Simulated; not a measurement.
PbHfO₃ (Pm-3m) from a database structure was put through the program (plane waves). The starting cell comes from a relaxation with PBE.

Starting structure:
```cif
data_structure
_symmetry_space_group_name_H-M 'P 1'
_symmetry_Int_Tables_number 1
_cell_length_a 4.1656
_cell_length_b 4.1656
_cell_length_c 4.1656
_cell_angle_alpha 90.000
_cell_angle_beta 90.000
_cell_angle_gamma 90.000
_cell_volume 72.28
loop_
_atom_site_label
_atom_site_type_symbol
_atom_site_fract_x
_atom_site_fract_y
_atom_site_fract_z
_atom_site_occupancy
Hf1 Hf 0.50000 0.50000 0.50000 1
Pb1 Pb 0.00000 0.00000 0.00000 1
O1 O 0.00000 0.50000 0.50000 1
O2 O 0.50000 0.00000 0.50000 1
O3 O 0.50000 0.50000 0.00000 1
```

The log, with set-up remarks and timings taken out:
```
Pseudopotential: Hf, paw, valence charge 26, recommended cutoff 420 eV
Pseudopotential: Pb, paw, valence charge 14, recommended cutoff 420 eV
Pseudopotential: O, paw, valence charge 6, recommended cutoff 420 eV
Crystal: 5 atoms, lattice volume = 72.283 Å³
Basis set: ecut = 420 eV, 1365 PW (Γ)
Bands: 35, of which v1, the nominal top of the filled ones, is band 29 counted from 1 (28 counted from 0)
Symmetry: 48 space group operations
Space group: Pm-3m (ITA 221)
k-points: 20 of 216
preconditioner: auto → Resta (q_TF=auto, 2.630 Å⁻¹)  ε∞=5.0  [insulator: Δε(μ)=2.111 eV  σ=0.020 eV  ℏωp=32.7 eV]
relax step 1: F+E_penalty+E_count = -29040.42346196 eV  P = -5.543 GPa  Ω = 72.283 Å³
relax step 2: F+E_penalty+E_count = -29040.46714675 eV  P = +3.084 GPa  Ω = 68.806 Å³
relax step 3: F+E_penalty+E_count = -29040.47337568 eV  P = -0.151 GPa  Ω = 70.010 Å³
relax step 4: F+E_penalty+E_count = -29040.47362093 eV  P = -0.003 GPa  Ω = 69.953 Å³
relax step 5: F+E_penalty+E_count = -29040.46682732 eV  P = -0.194 GPa  Ω = 69.953 Å³  (SCF on a basis re-selected at this cell)
relax step 6: F+E_penalty+E_count = -29040.46714652 eV  P = -0.002 GPa  Ω = 69.878 Å³
relax step 7: F+E_penalty+E_count = -29040.46652372 eV  P = -0.007 GPa  Ω = 69.878 Å³  (SCF on a basis re-selected at this cell)
SCF converged after 6 iterations
Free energy (F): -29040.466524 eV
Fermi energy:    12.693600 eV
--- Per-component energies (eV) ---
  E_band       = -58.757269
  E_kinetic    = 1231.212746
  E_local      = -8166.140203
  E_nonlocal   = -739.254312
  E_hartree    = 3656.105276
  E_xc         = -736.092311
  E_vxc        = -679.938900
  E_paw        = -17516.718639
  E_vpaw       = 983.145434
  E_ewald      = -6771.005621
  E_core_change = 1.419072
--- Stress (GPa, compression-positive) ---
       -0.006530       0.000000       0.000000
        0.000000      -0.006530       0.000000
        0.000000       0.000000      -0.006530
  P = ⅓ Tr σ = -0.0065 GPa (-0.065 kbar)
--- Relaxed structure (5 steps of the walk, 5 accepted, 2 SCFs on fresh bases) ---
  F+E_penalty+E_count = -29040.46652372 eV
  cell:  # Å, volume = 69.8779 Å³
    - [4.118888, 0.000000, 0.000000]
    - [0.000000, 4.118888, 0.000000]
    - [0.000000, 0.000000, 4.118888]
  atoms:
    - { symbol: Hf, position: [0.500000, 0.500000, 0.500000] }
    - { symbol: Pb, position: [0.000000, 0.000000, 0.000000] }
    - { symbol: O, position: [0.000000, 0.500000, 0.500000] }
    - { symbol: O, position: [0.500000, 0.000000, 0.500000] }
    - { symbol: O, position: [0.500000, 0.500000, 0.000000] }
```

Task: Which of these blocks stood in the input: relax, gw, phonons, dielectric, magnetization (spin_orbit)?

Result: relax. The relax steps with a changing cell volume need the relax block with cell.

Task: Which k mesh was typed?

Result: 6×6×6, Γ-centred.

Task: How were the bands filled?

Result: With smearing of width σ = 0.02 eV (Fermi-Dirac in this run).

Task: Which functional?

Result: PBEsol. Close relatives of this functional can't be ruled out from these lines alone.

Run as `dft run input.yaml --threads 4 --pin off --max-ram 6451MiB --backend cpu --events-out ev --progress --plain --runs-dir out`. Wall time 6.5 s on 4 threads of Arm Neoverse V1, with other jobs on the host; peak host memory 0.43 GiB.

(Simulation; spin polarisation is off.)
